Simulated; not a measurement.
The following input was run with an electronic-structure code.

```yaml
crystal:
  lattice:
    - [4.0875062089, 0.0, 0.0]
    - [1.5771412556, 3.7709856096, 0.0]
    - [0.0, 0.0, 30.8584477797]
  atoms:
    - { symbol: Br, position: [0.5638590784, 0.5638590784, 0.2430452774] }
    - { symbol: Hg, position: [0.8436593648, 0.8436593648, 0.2949515522] }
    - { symbol: Br, position: [0.1228189367, 0.1228189367, 0.3469525726] }
    - { symbol: Br, position: [0.4361409216, 0.4361409216, 0.4480463524] }
    - { symbol: Hg, position: [0.1563406352, 0.1563406352, 0.4999526272] }
    - { symbol: Br, position: [0.8771810633, 0.8771810633, 0.5519536476] }
    - { symbol: Br, position: [0.5638590784, 0.5638590784, 0.6530474274] }
    - { symbol: Hg, position: [0.8436593648, 0.8436593648, 0.7049537022] }
    - { symbol: Br, position: [0.1228189367, 0.1228189367, 0.7569547226] }
basis:
  ecutwfc: 420
kpoints:
  mp_grid: { grid: [7, 7, 1] }
hamiltonian:
  xc: pbesol
scf:
  occupations: { method: gaussian, width: 0.05 }
output:
  forces: true
  eigenvalues: true
relax:
  adjacent_minimum: "off"
  f_tol: 0.02
  max_steps: 60
efield:
  axis: 3
  dipole_correction: true
  ramp_width: 0.04
```

Launched with
```bash
dft run input.yaml --threads 1 --pin off --max-ram 3072MiB --backend cpu --events-out ev --progress --plain --runs-dir out
```

Method: DFT PBEsol, scalar-relativistic, plane waves, PAW.

From the run's log, abridged (final results; tables in files aren't shown):

```
SCF converged after 5 iterations
Free energy (F): -57426.905388 eV
Harris-Foulkes:  -57426.905388 eV  (|F-HF|=9.35e-9)
Internal energy: -57426.905388 eV  (E = F + TS)
E sigma→0 (E₀):  -57426.905388 eV
Fermi energy:    0.717256 eV
Dipole field:    D = 0.003198 V/Å  (p = 0.008407 e·Å, saw-weighted, corrected)
Work function:   Φ+ = 5.6756 eV   Φ− = 5.7742 eV
Levels:          The Fermi level and band energies are counted from a zero that moves with the ramp; work functions are not
--- Per-component energies (eV) ---
  E_band       = -2223.958846
  E_kinetic    = 2603.795130
  E_local      = -65884.466284  (includes V_loc(G=0)·N_el)
  E_nonlocal   = 656.370336
  E_hartree    = 31599.600493
  E_xc         = -2218.406672
  E_vxc        = -1398.247547  (∫ρ·V_xc dr)
  E_paw        = -42620.372773  (= ΣΔE_a)
  E_vpaw       = -1400.637810  (= ΣTr[D̂ρ^β])
  E_aug_tail   = 0.002783  (compensation charges beyond the density's cutoff)
  E_efield     = 0.000013  (sawtooth field / dipole correction)
  E_vefield    = 0.000544  (∫n·V_field dr)
  E_ewald      = 18435.032009
  E_core_change = 1.539576  (= ΣΔE_core)
  E_smearing   =  0.000000  (= −TS)
--- Forces (eV/Å), atoms counted from 1 ---
  atom   1  Br    -0.00687133    -0.00457428    -0.01188661
  atom   2  Hg     0.00968527     0.00644753     0.01423281
  atom   3  Br    -0.00239615    -0.00159513    -0.00210333
  atom   4  Br     0.00354251     0.00235827    -0.00704800
  atom   5  Hg    -0.00645717    -0.00429857     0.01056360
  atom   6  Br     0.00197236     0.00131301    -0.00312483
  atom   7  Br    -0.00553735    -0.00368625    -0.01374485
  atom   8  Hg    -0.00418012    -0.00278273    -0.00408572
  atom   9  Br     0.01026596     0.00683411     0.01715564
--- Band table (eV; the first three rows and the last of 16) ---
  k-point 0: bands = ["-113.8994", "-113.8398", "-113.7905", "-62.4381", "-62.3780", "-62.3291", "-62.2580", "-62.2571", "-62.1976", "-62.1972", "-62.1487", "-62.1479", "-14.5118", "-14.4416", "-14.3651", "-14.0316", "-13.9503", "-13.8740", "-6.7456", "-6.6796", "-6.6220", "-6.1841", "-6.1770", "-6.1207", "-6.1119", "-6.0680", "-6.0638", "-5.6691", "-5.6066", "-5.5612", "-5.5580", "-5.4998", "-5.4508", "-3.9522", "-3.8487", "-3.7328", "-2.3046", "-2.0862", "-1.9455", "-1.2971", "-1.1801", "-1.1160", "-1.0540", "-0.9847", "-0.9676", "-0.8675", "-0.8026", "-0.7406", "-0.5493", "-0.4987", "-0.4507", "1.8852", "2.2421", "2.6553", "4.3153", "4.3874", "4.4215", "5.9852", "6.0500", "6.0993", "6.110 ...
  k-point 1: bands = ["-113.8994", "-113.8398", "-113.7905", "-62.4381", "-62.3780", "-62.3291", "-62.2580", "-62.2571", "-62.1976", "-62.1973", "-62.1487", "-62.1479", "-14.4622", "-14.3937", "-14.3194", "-14.0230", "-13.9451", "-13.8718", "-6.7235", "-6.6579", "-6.6000", "-6.1837", "-6.1228", "-6.1086", "-6.0718", "-6.0466", "-5.9982", "-5.6811", "-5.6187", "-5.5699", "-5.5585", "-5.4970", "-5.4481", "-3.9919", "-3.9190", "-3.8384", "-2.3830", "-2.2047", "-2.0596", "-1.4097", "-1.3440", "-1.2903", "-1.2281", "-1.1891", "-1.1208", "-1.0464", "-0.9923", "-0.8718", "-0.6460", "-0.5750", "-0.5103", "2.2333", "2.4789", "2.7584", "4.8125", "4.8792", "4.9168", "5.7676", "5.8584", "5.9299", "6.330 ...
  k-point 2: bands = ["-113.8994", "-113.8398", "-113.7905", "-62.4382", "-62.3781", "-62.3292", "-62.2580", "-62.2572", "-62.1977", "-62.1973", "-62.1488", "-62.1480", "-14.3438", "-14.2802", "-14.2114", "-14.0061", "-13.9362", "-13.8698", "-6.6760", "-6.6125", "-6.5563", "-6.1999", "-6.1365", "-6.0876", "-5.9833", "-5.9221", "-5.8726", "-5.6680", "-5.6060", "-5.5566", "-5.5456", "-5.4843", "-5.4354", "-4.1108", "-4.0447", "-3.9752", "-2.6131", "-2.4423", "-2.3476", "-2.2332", "-2.1413", "-2.0833", "-1.4176", "-1.3043", "-1.2121", "-1.1244", "-0.9691", "-0.8419", "-0.6698", "-0.5917", "-0.5165", "2.5623", "2.6755", "2.8048", "4.9556", "5.0791", "5.1933", "6.1285", "6.2109", "6.2388", "6.887 ...
  k-point 15: bands = ["-113.8994", "-113.8398", "-113.7905", "-62.4384", "-62.3783", "-62.3294", "-62.2582", "-62.2573", "-62.1978", "-62.1975", "-62.1489", "-62.1482", "-14.0831", "-14.0298", "-13.9856", "-13.9738", "-13.9301", "-13.8749", "-6.5568", "-6.5007", "-6.4493", "-5.9905", "-5.9830", "-5.9296", "-5.9212", "-5.8800", "-5.8724", "-5.6421", "-5.5812", "-5.5794", "-5.5324", "-5.5168", "-5.4678", "-4.1759", "-4.1104", "-4.0531", "-3.2536", "-3.2058", "-3.1288", "-2.4081", "-2.3558", "-2.2731", "-2.2546", "-2.1676", "-2.1289", "-1.1398", "-1.0805", "-1.0022", "-0.7177", "-0.6609", "-0.6000", "2.4602", "2.5567", "2.6423", "5.2667", "5.3694", "5.5065", "6.4188", "6.5446", "6.6602", "7.15 ...
--- Relaxed structure (2 steps of the walk, 2 accepted, 0 SCFs on fresh bases) ---
  F+E_penalty+E_count = -57426.90538794 eV   max|allowed force component| = 1.716e-2 eV/Å
  atoms:
    - { symbol: Br, position: [0.56328556, 0.56328556, 0.24313509] }
    - { symbol: Hg, position: [0.84382632, 0.84382632, 0.29474721] }
    - { symbol: Br, position: [0.12242671, 0.12242671, 0.34690852] }
    - { symbol: Br, position: [0.43686882, 0.43686882, 0.44812145] }
    - { symbol: Hg, position: [0.15659553, 0.15659553, 0.49985005] }
    - { symbol: Br, position: [0.87780732, 0.87780732, 0.55198689] }
    - { symbol: Br, position: [0.56305000, 0.56305000, 0.65329798] }
    - { symbol: Hg, position: [0.84306391, 0.84306391, 0.70507619] }
    - { symbol: Br, position: [0.12341316, 0.12341316, 0.75673445] }
```

The relaxation met its thresholds.

Spin–orbit coupling is left out, which can shift energies with elements as heavy as these.

Wall-clock times: PBEsol relaxation (9 atoms), 91 s; PBEsol cell relaxation (6 atoms), 7.2 min. They ran on one thread (processor not recorded). Each time covers all that its run computed. The program was a development build.
